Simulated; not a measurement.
Theory: DFT PBE, scalar-relativistic, plane waves, PAW.

Plane waves to 420 eV, a k mesh through Γ of 9×9×8 on the computed 4-atom cell and Gaussian smearing (0.05 eV); no spin polarisation.

Structure with the computed forces (eV/Å) in the last three columns:

```xyz
4
Lattice="4.4829 0.0000 0.0000 -2.2415 3.8823 0.0000 0.0000 0.0000 5.1912" Properties=species:S:1:pos:R:3:forces:R:3 pbc="T T T" pressure_GPa=0.06
Sr    0.0000    0.0000    0.0000    0.0000    0.1310   -0.0050
Ga    2.2415    1.2941    3.1178    0.0000    0.0670    0.0090
Sn    0.0000    2.5882    2.3469    0.0000    0.0770    0.0100
H     2.2415    1.4441    4.8621    0.0000   -0.2750   -0.0140
```

Stress tensor (GPa, compression positive):

```
 0.14  0.00  0.00
 0.00  0.17 -0.30
 0.00 -0.30 -0.11
```

The PBE single point behind this (4 atoms in its input) took 64 s on one thread (processor not recorded). The program was a development build.
